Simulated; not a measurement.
Cu:

```
CELL_PARAMETERS angstrom
2.53076 0.00000 0.00000
-1.26538 2.19171 0.00000
0.00000 0.00000 8.26182
ATOMIC_POSITIONS crystal
Cu 0.66667 0.33333 0.75000
Cu 0.00000 0.00000 0.50000
Cu 0.33333 0.66667 0.25000
Cu 0.00000 0.00000 0.00000
```

This isn't the form of Cu at room conditions, which is fcc.

Base run:

```yaml
Program: an electronic-structure code
Functional: PBEsol
Potentials_or_basis: all-electron LAPW, scalar-relativistic
Cutoff: 302 eV
Density_cutoff: 1207 eV
Basis_error_allowed: 0.001 eV/atom
k_mesh: 12 × 12 × 4
Occupations: fermi-dirac, width 0.05 eV
Spin: no spin polarisation
```

Its results: pressure -1.9 GPa.

After a change of settings the same cell gave: pressure 2.7 GPa. Which change was it?
A. functional from PBEsol to LDA; basis error allowed from 0.001 eV/atom to 0.002 eV/atom
B. potentials or basis from all-electron LAPW, scalar-relativistic to all-electron PAW datasets made for the crystal
C. potentials or basis from all-electron LAPW, scalar-relativistic to all-electron LAPW, non-relativistic; basis error allowed from 0.001 eV/atom to 0.002 eV/atom
D. basis error allowed from 0.001 eV/atom to 0.002 eV/atom

C.

Not every run made on this cell is shown here.

Cost: 7 timed runs behind this (inputs of 4 atoms) took 26 to 38 s of wall time each (median 32 s), on 2 threads of Arm Neoverse V2 or Intel Xeon Platinum 8259CL (Skylake/Cascade Lake). For example: PBEsol single point, 26 s; LDA band structure, 29 s; PBEsol band structure (4 runs), 28 to 38 s each. This isn't a like-for-like benchmark. The hosts were shared, and the program was a development build.
